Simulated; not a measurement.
# TaC (Fm-3m): notebook, part 2 of 2

**5. Relaxation of cell and atoms, BLYP+D4**

Contents of input.yaml:

```yaml
crystal:
  lattice:
    - [0.0, 2.223, 2.223]
    - [2.223, 0.0, 2.223]
    - [2.223, 2.223, 0.0]
  atoms:
    - { symbol: Ta, position: [0.0, 0.0, 0.0] }
    - { symbol: C, position: [0.5, 0.5, 0.5] }
kpoints:
  mp_grid: { grid: [10, 10, 10] }
scf:
  occupations: { method: fermi_dirac, width: 0.05 }
hamiltonian:
  xc: blyp
  dispersion: d4
  pseudopotentials: { kind: all_electron, lapw: { basis_error: 0.001 } }
output:
  forces: true
  stress: true
relax:
  f_tol: 0.01
  max_steps: 60
  cell: {}
```

Potentials or basis: all-electron LAPW, scalar-relativistic.

On the command line:

```sh
dft run input.yaml --threads 1 --pin off --max-ram 3072MiB --backend cpu --events-out ev --progress --plain --runs-dir out
```

Standard output:

```text
Warning: RAYON_NUM_THREADS=1 ignored (pool sized by the plan → 1); use --threads N
The last accepted step is kept in <dir> (removed where the run ends without a failure and the disk answers)
LAPW: plane waves up to 9.639 Å⁻¹, error target 1.0e-3 eV per atom; small_component_spin mean_spin; C in spheres of 0.881 Å, 6 of its electrons in bands, Dirac shells []; Ta in spheres of 1.275 Å, 43 of its electrons in bands, Dirac shells [] (how accurate: hamiltonian.pseudopotentials.lapw.basis_error, Limitations)
Engine: dft, x86_64-unknown-linux-gnu
Pseudopotentials: kind: all_electron
Pseudopotential: Ta, LAPW, valence charge 43, lapw/all_electron/scalar/gaussian/Ta, Koelling and Harmon's equation, gaussian nucleus
Pseudopotential: C, LAPW, valence charge 6, lapw/all_electron/scalar/gaussian/C, Koelling and Harmon's equation, gaussian nucleus
Functional definition: BLYP
  parameter beta = 0.0042
  parameter a = 0.04918
  parameter b = 0.132
  parameter c = 0.2533
  parameter d = 0.349
  exchange = b88_x(beta = beta)
  correlation = lyp_c(a = a, b = b, c = c, d = d)
Crystal: 2 atoms, lattice volume = 21.971 Å³
Basis set: ecut = 353.9664598635092 eV, 331 PW (Γ), exchange–correlation at level 2
Bands: 30, of which v1, the nominal top of the filled ones, is band 25 counted from 1 (24 counted from 0)
Symmetry: 48 space group operations
Space group: Fm-3m (ITA 225), of the structure as read, at distance tolerance 2.8e-5 Å
k-points: 47 of 1000
Non-local potential: Ta, projectors of the file, none
Non-local potential: C, projectors of the file, none
Initial density: superposition of atomic densities (chi_scale 0.1, normalization cell, long waves kept (reshape's long-wave potential 0.00 eV rms))
Initial wavefunctions: plane waves of lowest kinetic energy (no species holds an atomic orbital)
Functional: x = b88, c = lyp
iter 1 solved again at ethr=1.44e-2 eV; its pass at ethr=1.00e-1 eV (dr2=7.05e0 eV) is discarded
SCF iter   1: F=—  HF=-425635.195405 eV  |F-HF|=—  |Δ(HF+E_count)|=         —  Δρ=1.57e-1  dr2=7.05e0  ethr=1.44e-2  ⟨swp⟩=2.0  Hψ=8567  notcnv=0
preconditioner: auto → Kerker (q_TF=auto, 3.119 Å⁻¹)  [metal: Δε(μ)=0.018 eV  Ē_g=23.383 eV  σ=0.050 eV  W_gap=0.09  n_scr=14 (ndim 8)  ℏωp=42.7 eV  f_vac=0.000  D(μ)=0.57/eV (n_scr^D=0)]
iter 2 solved again at ethr=8.38e-4 eV; its pass at ethr=1.44e-2 eV (dr2=4.11e-1 eV) is discarded
SCF iter   2: F=—  HF=-425632.844460 eV  |F-HF|=—  |Δ(HF+E_count)|=    2.35e0  Δρ=3.83e-2  dr2=4.10e-1  ethr=8.38e-4  ⟨swp⟩=2.0  Hψ=7118  notcnv=0
SCF iter   3: F=—  HF=-425632.829668 eV  |F-HF|=—  |Δ(HF+E_count)|=         —  Δρ=3.20e-2  dr2=3.05e-1  ethr=8.38e-4  ⟨swp⟩=2.0  Hψ=3888  notcnv=0
the basis was enlarged: its passes take 58.3 KiB over the memory plan, 1 of 1 planned eigensolver slots
SCF iter   4: F=—  HF=-425632.828913 eV  |F-HF|=—  |Δ(HF+E_count)|=   7.55e-4  Δρ=1.10e-2  dr2=3.09e-2  ethr=6.23e-4  ⟨swp⟩=2.1  Hψ=3917  notcnv=0
SCF iter   5: F=—  HF=-425632.802300 eV  |F-HF|=—  |Δ(HF+E_count)|=   2.66e-2  Δρ=3.34e-3  dr2=1.40e-3  ethr=6.30e-5  ⟨swp⟩=3.0  Hψ=4363  notcnv=0
SCF iter   6: F=—  HF=-425632.802781 eV  |F-HF|=—  |Δ(HF+E_count)|=   4.81e-4  Δρ=1.06e-3  dr2=2.98e-4  ethr=2.86e-6  ⟨swp⟩=3.0  Hψ=4235  notcnv=0
SCF iter   7: F=—  HF=-425632.802765 eV  |F-HF|=—  |Δ(HF+E_count)|=   1.57e-5  Δρ=3.52e-4  dr2=2.95e-5  ethr=6.07e-7  ⟨swp⟩=2.1  Hψ=4046  notcnv=0
SCF iter   8: F=—  HF=-425632.802766 eV  |F-HF|=—  |Δ(HF+E_count)|=   8.95e-7  Δρ=1.16e-4  dr2=3.34e-6  ethr=6.01e-8  ⟨swp⟩=2.7  Hψ=4100  notcnv=0
SCF iter   9: F=—  HF=-425632.802765 eV  |F-HF|=—  |Δ(HF+E_count)|=   1.15e-6  Δρ=4.20e-5  dr2=3.99e-7  ethr=6.83e-9  ⟨swp⟩=3.0  Hψ=4193  notcnv=0
SCF iter  10: F=-425632.802765 eV  HF=-425632.802765 eV  |F-HF|=1.25e-8  |Δ(HF+E_count)|=   1.25e-7  Δρ=1.06e-5  dr2=2.09e-8  ethr=8.14e-10  ⟨swp⟩=3.0  Hψ=4246  notcnv=0
SCF 1 converged in 10 iterations: F = -425632.802765 eV  dr2 = 2.09e-8
relax step   1: F+E_penalty+E_count = -425632.80276475 eV  Δ(F+E_penalty+E_count) = +0.000e0 eV  max|allowed force component| = 1.972e-30 eV/Å  Δτ_max = 0.0000 Å  P = +8.381 GPa  Ω = 21.971 Å³  (10 SCF iters, accepted)
Crystal: 2 atoms, lattice volume = 22.828 Å³
[... 17 lines left out ...]
SCF iter   1: F=—  HF=-425632.817236 eV  |F-HF|=—  |Δ(HF+E_count)|=         —  Δρ=5.91e-4  dr2=7.02e-5  ethr=1.34e-7  ⟨swp⟩=4.0  Hψ=7548  notcnv=0
preconditioner: auto → none  [insulator: Δε(μ)=0.216 eV  Ē_g=24.214 eV  σ=0.050 eV  W_gap=0.68  n_scr=14 (ndim 8)  ℏωp=42.1 eV  f_vac=0.000  D(μ)=0.26/eV (n_scr^D=0)  ε∞_Penn≈4.0]
SCF iter   2: F=—  HF=-425632.817190 eV  |F-HF|=—  |Δ(HF+E_count)|=   4.67e-5  Δρ=2.26e-4  dr2=1.34e-5  ethr=1.34e-7  ⟨swp⟩=3.0  Hψ=4240  notcnv=0
SCF iter   3: F=—  HF=-425632.817183 eV  |F-HF|=—  |Δ(HF+E_count)|=   6.67e-6  Δρ=1.43e-4  dr2=4.79e-6  ethr=2.73e-8  ⟨swp⟩=3.0  Hψ=4237  notcnv=0
iter 4 solved again at ethr=7.36e-11 eV; its pass at ethr=9.77e-9 eV (dr2=3.61e-8 eV) is discarded
SCF iter   4: F=—  HF=-425632.817181 eV  |F-HF|=—  |Δ(HF+E_count)|=   2.07e-6  Δρ=2.03e-5  dr2=3.61e-8  ethr=7.36e-11  ⟨swp⟩=2.0  Hψ=7092  notcnv=0
SCF iter   5: F=-425632.817181 eV  HF=-425632.817181 eV  |F-HF|=1.75e-10  |Δ(HF+E_count)|=   2.01e-8  Δρ=1.01e-5  dr2=6.62e-9  ethr=7.36e-11  ⟨swp⟩=3.0  Hψ=4227  notcnv=0
SCF 3 converged in 5 iterations: F = -425632.817181 eV  dr2 = 6.62e-9
relax step   3: F+E_penalty+E_count = -425632.81718078 eV  Δ(F+E_penalty+E_count) = -3.656e-3 eV  max|allowed force component| = 8.793e-31 eV/Å  Δτ_max = 0.0000 Å  P = -0.165 GPa  Ω = 22.547 Å³  (5 SCF iters, accepted)
Crystal: 2 atoms, lattice volume = 22.535 Å³
Basis set: ecut = 348.03771407257665 eV, 331 PW (Γ), exchange–correlation at level 2
iter 1 solved again at ethr=1.41e-10 eV; its pass at ethr=1.00e-1 eV (dr2=6.93e-8 eV) is discarded
SCF iter   1: F=—  HF=-425632.817188 eV  |F-HF|=—  |Δ(HF+E_count)|=         —  Δρ=2.92e-5  dr2=1.33e-7  ethr=1.41e-10  ⟨swp⟩=5.1  Hψ=7648  notcnv=0
preconditioner: auto → none  [insulator: Δε(μ)=0.218 eV  Ē_g=24.214 eV  σ=0.050 eV  W_gap=0.68  n_scr=14 (ndim 8)  ℏωp=42.1 eV  f_vac=0.000  D(μ)=0.26/eV (n_scr^D=0)  ε∞_Penn≈4.0]
SCF iter   2: F=-425632.817187 eV  HF=-425632.817187 eV  |F-HF|=4.28e-8  |Δ(HF+E_count)|=   6.99e-7  Δρ=1.30e-5  dr2=3.29e-8  ethr=1.41e-10  ⟨swp⟩=3.0  Hψ=4259  notcnv=0
SCF 4 converged in 2 iterations: F = -425632.817187 eV  dr2 = 3.29e-8
relax step   4: F+E_penalty+E_count = -425632.81718683 eV  Δ(F+E_penalty+E_count) = -6.046e-6 eV  max|allowed force component| = 1.118e-30 eV/Å  Δτ_max = 0.0000 Å  P = +0.001 GPa  Ω = 22.535 Å³  (2 SCF iters, accepted)
iter 1 solved again at ethr=6.77e-11 eV; its pass at ethr=1.00e-1 eV (dr2=3.32e-8 eV) is discarded
SCF iter   1: F=—  HF=-425632.817188 eV  |F-HF|=—  |Δ(HF+E_count)|=         —  Δρ=1.31e-5  dr2=3.30e-8  ethr=6.77e-11  ⟨swp⟩=3.8  Hψ=6996  notcnv=0
SCF iter   2: F=-425632.817187 eV  HF=-425632.817187 eV  |F-HF|=2.32e-8  |Δ(HF+E_count)|=   6.50e-7  Δρ=9.34e-6  dr2=1.80e-8  ethr=6.74e-11  ⟨swp⟩=3.0  Hψ=4270  notcnv=0
SCF 5 converged in 2 iterations: F = -425632.817187 eV  dr2 = 1.80e-8
relax step   5: F+E_penalty+E_count = -425632.81718707 eV  Δ(F+E_penalty+E_count) = -2.448e-7 eV  max|allowed force component| = 6.738e-31 eV/Å  Δτ_max = 0.0000 Å  P = -0.002 GPa  Ω = 22.535 Å³  stress off target by 2.25e-3 GPa  SCF on the basis re-selected at this cell (its energy is not comparable with the rows above)  (2 SCF iters)
basis re-selected at this cell: Δ(F+E_penalty+E_count) = -2.448e-7 eV, ΔP = -0.003 GPa vs the last step (what re-selecting the basis moved, after the strain that the cell walked since its last selection, with what the two solves' SCF thresholds leave and, on support functions, any second-order correction that the steps lacked; it is no measure of the basis error at this ecutwfc). This SCF's stress stands 2.25e-3 GPa from its target on what of the cell is left free (relax.cell.stress_tol is 5.00e-2 GPa) and its largest allowed force component is 6.74e-31 eV/Å (relax.f_tol is 1.00e-2 eV/Å): within both
SCF converged after 2 iterations
Free energy (F): -425632.817187 eV
Harris-Foulkes:  -425632.817187 eV  (|F-HF|=2.32e-8)
Internal energy: -425632.814744 eV  (E = F + TS)
E sigma→0 (E₀):  -425632.815966 eV
Entropy (-TS):   -0.002443 eV (-1.222 meV/atom)
Fermi energy:    25.052877 eV
--- Per-component energies (eV) ---
  E_band       = -4548.651420
  E_kinetic    = 475021.146526
  E_xc         = -8796.699420
  E_electrostatic = -891856.160309  (all electrons and nuclei)
  E_disp       = -1.101542  (pairwise vdW)
  E_smearing   = -0.002443  (= −TS)
  E_closure    = 0.000000  (closes the sum)
  E_atoms      = -425613.827205  (free atoms, spherical and without spin; not in F)
  Σ components = -425632.817187   (vs F -425632.817187, Δ=0.00e0)
  Basis errors (estimates in eV, not in F): energy 4.0e-4 per atom: plane waves 3.6e-4 (2.0e-4 summed), levels above the bands 1.7e-59, relativity 1.3e-7, radial functions 3.4e-5, core shells 3.7e-7; eigenvalues (radial functions only) 1.8e-6; not estimated: angular momenta, meshes, grids; target (lapw.basis_error) 1.0e-3; muffin-tin radii C 0.888 Å, Ta 1.286 Å
--- Forces (eV/Å), atoms counted from 1 ---
  atom   1  Ta    -0.00000000     0.00000000    -0.00000000
  atom   2  C      0.00000000    -0.00000000    -0.00000000
  max |Σ_I F_I| component: 2.43e-30 eV/Å
--- Stress (GPa, compression-positive) ---
       -0.002254      -0.000000      -0.000000
       -0.000000      -0.002254      -0.000000
       -0.000000      -0.000000      -0.002254
  P = ⅓ Tr σ = -0.0023 GPa (-0.023 kbar)
--- Relaxed structure (4 steps of the walk, 4 accepted, 1 SCFs on fresh bases) ---
  F+E_penalty+E_count = -425632.81718707 eV   max|allowed force component| = 6.738e-31 eV/Å   (the final SCF, on the basis selected at the relaxed cell)
  cell:  # Å, volume = 22.5347 Å³
    - [-2.0373526614645486e-33, 2.2418542024214654, 2.2418542024214654]
    - [2.2418542024214654, -9.163708138546137e-34, 2.2418542024214654]
    - [2.2418542024214654, 2.2418542024214654, 2.547686016447794e-34]
  atoms:
    - { symbol: Ta, position: [-5.866014694161414e-36, 1.0829565589221485e-35, 1.9854203580239645e-35] }
    - { symbol: C, position: [0.5, 0.5, 0.5] }
```

Run time: 20 s. Hardware: 1 thread of Intel Xeon 6975P-C (Granite Rapids), shared host; peak memory 0.38 GiB.

What came out:

```yaml
Free_energy: -425632.8172 eV
Relaxed_volume: 11.27 Å³/atom
Relaxed_cell: a = 3.170 Å, b = 3.170 Å, c = 3.170 Å, α = 60.00°, β = 60.00°, γ = 60.00°
Space_group_after_relaxing_to_0.05_Å: Fm-3m (No. 225)
Energy_gained_by_relaxing: 7.2 meV/atom
Ionic_steps: 5
Pressure_after_relaxing: 0.0 GPa
```

The path:
| step | energy change (eV) | largest force (eV/Å) | volume (Å³) |
| --- | --- | --- | --- |
| 1 | 0.0000 | 0.0000 | 21.97 |
| 2 | -0.0108 | 0.0000 | 22.83 |
| 3 | -0.0144 | 0.0000 | 22.55 |
| 4 | -0.0144 | 0.0000 | 22.53 |
| 5 | -0.0144 | 0.0000 | 22.53 |

Final structure:
```yaml
crystal:
  lattice:
    - [0.00000, 2.24185, 2.24185]
    - [2.24185, 0.00000, 2.24185]
    - [2.24185, 2.24185, 0.00000]
  atoms:
    - { symbol: Ta, position: [0.00000, 0.00000, 0.00000] }
    - { symbol: C, position: [0.50000, 0.50000, 0.50000] }
```

Spin-orbit coupling is left out, which matters for the levels of Ta. Zero-point motion and thermal expansion aren't in these numbers.

**6. The runs side by side**

| task | level | cell | cutoff (eV) | smearing | gap on the mesh (eV) | pressure (GPa) |
| --- | --- | --- | --- | --- | --- | --- |
| single point | PBE | as given | 330 | gaussian 0.012 eV | none | 6.5 |
| single point | PBE | as given | 330 | gaussian 0.025 eV | none | 6.5 |
| single point | PBE | as given | 330 | gaussian 0.013 eV | none | 6.5 |
| relaxation of cell and atoms | BLYP+D4 | relaxed | - | fermi-dirac 0.05 eV | - | 0.0 |

Alike in all rows: potentials or basis all-electron LAPW, scalar-relativistic; no spin polarisation; k mesh 10 × 10 × 10; basis error allowed 0.001 eV/atom.

Every run on the cell as given and a fine mesh finds a metal.

Compare energies only between runs with the same functional and basis.
